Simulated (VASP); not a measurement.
# SnS (Fm-3m) in VASP: further runs

One crystal, SnS, is run at these levels: PBEsol0, vdW-DF2, PBE, PBEsol; tasks: single point, atomic charges.

Everything below comes from runs of VASP 6.6.1. Logs are shortened: lines on timing, memory, paths and dates and some standing lists are left out, and cuts for length are marked.

### 1 The crystal as given

It takes space group Fm-3m (No. 225, cubic). Conventional cell: a = 5.800 Å, b = 5.800 Å, c = 5.800 Å, α = 90.00°, β = 90.00°, γ = 90.00°. Sn (site symmetry m-3m) has 6 S at 2.90 Å as nearest neighbours. Around S (site symmetry m-3m) lie 6 Sn at 2.90 Å.

Measurements of this composition are mostly on another form, of space group No. 62.

### 2 Single point, PBEsol0

Input file run.py:

```python
from ase.calculators.vasp import Vasp
from ase.dft.bandgap import bandgap
from ase.io import read

atoms = read('SnS.cif', primitive_cell=True, subtrans_included=False)
calc = Vasp(
    directory='calc',
    pp='PBE',
    setups='materialsproject',
    prec='Accurate',
    encut=520,
    ediff=1e-07,
    ismear=-1,
    sigma=0.02,
    lreal=False,
    lasph=True,
    nelm=60,
    algo='Normal',
    isif=2,
    lwave=False,
    lcharg=True,
    gga='PS',
    lhfcalc=True,
    aexx=0.25,
    precfock='Normal',
    hfrcut=-1,
    lelf=True,
    lvhar=True,
    kpts=[4, 4, 4],
    gamma=True,
)
atoms.calc = calc

print('energy (eV):', atoms.get_potential_energy())
print('free energy (eV):', atoms.get_potential_energy(force_consistent=True))
print('forces (eV/A):')
print(atoms.get_forces())
print('stress (eV/A^3, Voigt):', atoms.get_stress())
print('Fermi level (eV):', calc.get_fermi_level())
gap, top, bottom = bandgap(calc)
print('band gap (eV):', gap, 'from (spin, k, band)', top, 'to', bottom)
```

Input file SnS.cif:

```cif
data_SnS
_cell_length_a 5.80000000
_cell_length_b 5.80000000
_cell_length_c 5.80000000
_cell_angle_alpha 90.00000000
_cell_angle_beta 90.00000000
_cell_angle_gamma 90.00000000
_space_group_name_H-M_alt 'Fm-3m'
_space_group_name_Hall '-F 4 2 3'
_space_group_IT_number 225
loop_
_space_group_symop_operation_xyz
'x,y,z'
'-x,-y,-z'
'-y,x,z'
'y,-x,-z'
'-x,-y,z'
'x,y,-z'
'y,-x,z'
'-y,x,-z'
'x,-y,-z'
'-x,y,z'
'-y,-x,-z'
'y,x,z'
'-x,y,-z'
'x,-y,z'
'y,x,-z'
'-y,-x,z'
'z,x,y'
'-z,-x,-y'
'z,-y,x'
'-z,y,-x'
'z,-x,-y'
'-z,x,y'
'z,y,-x'
'-z,-y,x'
'-z,x,-y'
'z,-x,y'
'-z,-y,-x'
'z,y,x'
'-z,-x,y'
'z,x,-y'
'-z,y,x'
'z,-y,-x'
'y,z,x'
'-y,-z,-x'
'x,z,-y'
'-x,-z,y'
'-y,z,-x'
'y,-z,x'
'-x,z,y'
'x,-z,-y'
'-y,-z,x'
'y,z,-x'
'-x,-z,-y'
'x,z,y'
'y,-z,-x'
'-y,z,x'
'x,-z,y'
'-x,z,-y'
'x,y+1/2,z+1/2'
'-x,-y+1/2,-z+1/2'
'-y,x+1/2,z+1/2'
'y,-x+1/2,-z+1/2'
[... 63 lines left out ...]
'-z+1/2,y,-x+1/2'
'z+1/2,-x,-y+1/2'
'-z+1/2,x,y+1/2'
'z+1/2,y,-x+1/2'
'-z+1/2,-y,x+1/2'
'-z+1/2,x,-y+1/2'
'z+1/2,-x,y+1/2'
'-z+1/2,-y,-x+1/2'
'z+1/2,y,x+1/2'
'-z+1/2,-x,y+1/2'
'z+1/2,x,-y+1/2'
'-z+1/2,y,x+1/2'
'z+1/2,-y,-x+1/2'
'y+1/2,z,x+1/2'
'-y+1/2,-z,-x+1/2'
'x+1/2,z,-y+1/2'
'-x+1/2,-z,y+1/2'
'-y+1/2,z,-x+1/2'
'y+1/2,-z,x+1/2'
'-x+1/2,z,y+1/2'
'x+1/2,-z,-y+1/2'
'-y+1/2,-z,x+1/2'
'y+1/2,z,-x+1/2'
'-x+1/2,-z,-y+1/2'
'x+1/2,z,y+1/2'
'y+1/2,-z,-x+1/2'
'-y+1/2,z,x+1/2'
'x+1/2,-z,y+1/2'
'-x+1/2,z,-y+1/2'
'x+1/2,y+1/2,z'
'-x+1/2,-y+1/2,-z'
'-y+1/2,x+1/2,z'
'y+1/2,-x+1/2,-z'
'-x+1/2,-y+1/2,z'
'x+1/2,y+1/2,-z'
'y+1/2,-x+1/2,z'
'-y+1/2,x+1/2,-z'
'x+1/2,-y+1/2,-z'
'-x+1/2,y+1/2,z'
'-y+1/2,-x+1/2,-z'
'y+1/2,x+1/2,z'
'-x+1/2,y+1/2,-z'
'x+1/2,-y+1/2,z'
'y+1/2,x+1/2,-z'
'-y+1/2,-x+1/2,z'
'z+1/2,x+1/2,y'
'-z+1/2,-x+1/2,-y'
'z+1/2,-y+1/2,x'
'-z+1/2,y+1/2,-x'
'z+1/2,-x+1/2,-y'
'-z+1/2,x+1/2,y'
'z+1/2,y+1/2,-x'
'-z+1/2,-y+1/2,x'
'-z+1/2,x+1/2,-y'
'z+1/2,-x+1/2,y'
'-z+1/2,-y+1/2,-x'
'z+1/2,y+1/2,x'
'-z+1/2,-x+1/2,y'
'z+1/2,x+1/2,-y'
'-z+1/2,y+1/2,x'
'z+1/2,-y+1/2,-x'
'y+1/2,z+1/2,x'
'-y+1/2,-z+1/2,-x'
'x+1/2,z+1/2,-y'
'-x+1/2,-z+1/2,y'
'-y+1/2,z+1/2,-x'
'y+1/2,-z+1/2,x'
'-x+1/2,z+1/2,y'
'x+1/2,-z+1/2,-y'
'-y+1/2,-z+1/2,x'
'y+1/2,z+1/2,-x'
'-x+1/2,-z+1/2,-y'
'x+1/2,z+1/2,y'
'y+1/2,-z+1/2,-x'
'-y+1/2,z+1/2,x'
'x+1/2,-z+1/2,y'
'-x+1/2,z+1/2,-y'
loop_
_atom_site_label
_atom_site_type_symbol
_atom_site_symmetry_multiplicity
_atom_site_Wyckoff_symbol
_atom_site_fract_x
_atom_site_fract_y
_atom_site_fract_z
_atom_site_occupancy
Sn1 Sn 4 b 0.5000000000 0.0000000000 0.0000000000 1
S1 S 4 a 0.0000000000 0.0000000000 0.0000000000 1
```

Potentials or basis: VASP PAW PBE potentials, release 64 (Sn_d, S).

The run is started by

```
$ python run.py
```

What it wrote:

```text
energy (eV): -11.94792104
free energy (eV): -11.94792104
forces (eV/A):
[[ 0. -0.  0.]
 [-0.  0. -0.]]
stress (eV/A^3, Voigt): [ 0.02494146  0.02494146  0.02494146 -0.          0.          0.        ]
Fermi level (eV): 6.67915844
band gap (eV): 1.0767999999999995 from (spin, k, band) (0, np.int64(2), np.int64(9)) to (0, np.int64(2), np.int64(10))
```

OUTCAR:

```text
AEXX = 0.250000
   ENCUT = 520.000000
   EDIFF = 1.00e-07
   GGA = PS
   PREC = Accurate
   PRECFOCK = Normal
   ISIF = 2
   ISMEAR = -1
   NELM = 60
   LASPH = .TRUE.
   LHFCALC = .TRUE.
   LREAL = .FALSE.

 ion  position               nearest neighbor table
   1  0.500  0.500  0.500-   2 2.90   2 2.90   2 2.90   2 2.90   2 2.90   2 2.90
   2  0.000  0.000  0.000-   1 2.90   1 2.90   1 2.90   1 2.90   1 2.90   1 2.90

  LATTYP: Found a face centered cubic cell.
 ALAT       =     5.8000000000

  Lattice vectors:

 A1 = (   0.0000000000,   2.9000000000,   2.9000000000)
 A2 = (   2.9000000000,   0.0000000000,   2.9000000000)
 A3 = (   2.9000000000,   2.9000000000,   0.0000000000)

Analysis of symmetry for initial positions (statically):
=====================================================================
 Subroutine PRICEL returns:
 Original cell was already a primitive cell.

 Routine SETGRP: Setting up the symmetry group for a
 face centered cubic supercell.

 Subroutine GETGRP returns: Found 48 space group operations
 (whereof 48 operations were pure point group operations)
 out of a pool of 48 trial point group operations.

The static configuration has the point symmetry O_h .

Analysis of symmetry for dynamics (positions and initial velocities):
=====================================================================
 Subroutine PRICEL returns:
 Original cell was already a primitive cell.

 Routine SETGRP: Setting up the symmetry group for a
 face centered cubic supercell.

 Subroutine GETGRP returns: Found 48 space group operations
 (whereof 48 operations were pure point group operations)
[... 132 lines left out ...]

 Free energy of the ion-electron system (eV)
  ---------------------------------------------------
  ext. energy  EPLUGINS =         0.00000000
  ---------------------------------------------------
  free energy    TOTEN  =       -11.94792104 eV

  energy without entropy =      -11.94792104  energy(sigma->0) =      -11.94792104

 E-fermi :   6.6792     XC(G=0):  -7.9286

 val. band max:        6.2496315871   @ k =   0.5000   0.0000   0.0000
 cond. band min:       7.3263781766   @ k =   0.5000   0.0000   0.0000
 fundamental gap:      1.0767465895
 Fermi energy:         6.6791584365

 k-point     1 :       0.0000    0.0000    0.0000
  band No.  band energies     occupation
      1     -17.9730      2.00000
      2     -17.9730      2.00000
      3     -17.9688      2.00000
      4     -17.9688      2.00000
      5     -17.9688      2.00000
      6      -9.9218      2.00000
      7       0.5928      2.00000
      8       2.8440      2.00000
      9       2.8440      2.00000
     10       2.8440      2.00000
     11      12.2466      0.00000
     12      12.2466      0.00000
     13      12.2466      0.00000
     14      13.1818      0.00000
[... 105 lines left out ...]
      1     -18.0045      2.00000
      2     -17.9718      2.00000
      3     -17.9609      2.00000
      4     -17.9609      2.00000
      5     -17.9409      2.00000
      6      -8.2215      2.00000
      7      -1.8911      2.00000
      8       0.0677      2.00000
      9       0.0677      2.00000
     10       4.6978      2.00000
     11       8.7714      0.00000
     12      11.7117      0.00000
     13      11.7117      0.00000
     14      15.1224      0.00000

------------------------ aborting loop because EDIFF is reached ----------------------------------------

  FORCE on cell =-STRESS in cart. coord.  units (eV):
  Direction    XX          YY          ZZ          XY          YZ          ZX
  --------------------------------------------------------------------------------------
  -------------------------------------------------------------------------------------
  Total       -1.2165941     -1.2165941     -1.2165941     -0.0000000     -0.0000000     -0.0000000
  in kB      -39.9606276    -39.9606276    -39.9606276     -0.0000000     -0.0000000     -0.0000000
  external PRESSURE =     -39.9606276 kB  Pullay stress =       0.0000000 kB

 VOLUME and BASIS-vectors are now :
 -----------------------------------------------------------------------------
  energy-cutoff  :      520.00
  volume of cell :       48.78
      direct lattice vectors                 reciprocal lattice vectors
     0.000000000  2.900000000  2.900000000    -0.172413793  0.172413793  0.172413793
     2.900000000  0.000000000  2.900000000     0.172413793 -0.172413793  0.172413793
     2.900000000  2.900000000  0.000000000     0.172413793  0.172413793 -0.172413793

 POSITION                                       TOTAL-FORCE (eV/Angst)
 -----------------------------------------------------------------------------------
      2.90000      2.90000      2.90000         0.000000     -0.000000      0.000000
      0.00000      0.00000      0.00000        -0.000000      0.000000     -0.000000
 -----------------------------------------------------------------------------------
    total drift:                                0.000050      0.000036      0.000035

  FREE ENERGIE OF THE ION-ELECTRON SYSTEM (eV)
  ---------------------------------------------------
  free  energy   TOTEN  =       -11.9479210366 eV

  energy  without entropy=      -11.9479210366  energy(sigma->0) =      -11.94792104
```

INCAR:

```text
AEXX = 0.250000
ENCUT = 520.000000
SIGMA = 0.020000
HFRCUT = -1.000000
EDIFF = 1.00e-07
ALGO = Normal
GGA = PS
PREC = Accurate
PRECFOCK = Normal
ISIF = 2
ISMEAR = -1
NELM = 60
LASPH = .TRUE.
LCHARG = .TRUE.
LELF = .TRUE.
LHFCALC = .TRUE.
LVHAR = .TRUE.
LWAVE = .FALSE.
LREAL = .FALSE.
```

It took 5.1 min on 1 thread of Intel Xeon 6975P-C (Granite Rapids), shared host; peak memory 0.18 GiB.

Results:

```
Free energy            : -11.9479 eV
Pressure               : -4.0 GPa
Band gap on the k mesh : 1.08 eV, direct
```

Caveat: the k mesh is coarse (spacing up to 0.47 Å⁻¹), so the values aren't converged, least of all with exact exchange; the PAW data sets were made with another functional, which shifts forces and pressure a little; spin-orbit coupling is left out, which moves the levels of the heavy elements.

(Part 1 of 2 ends here.)
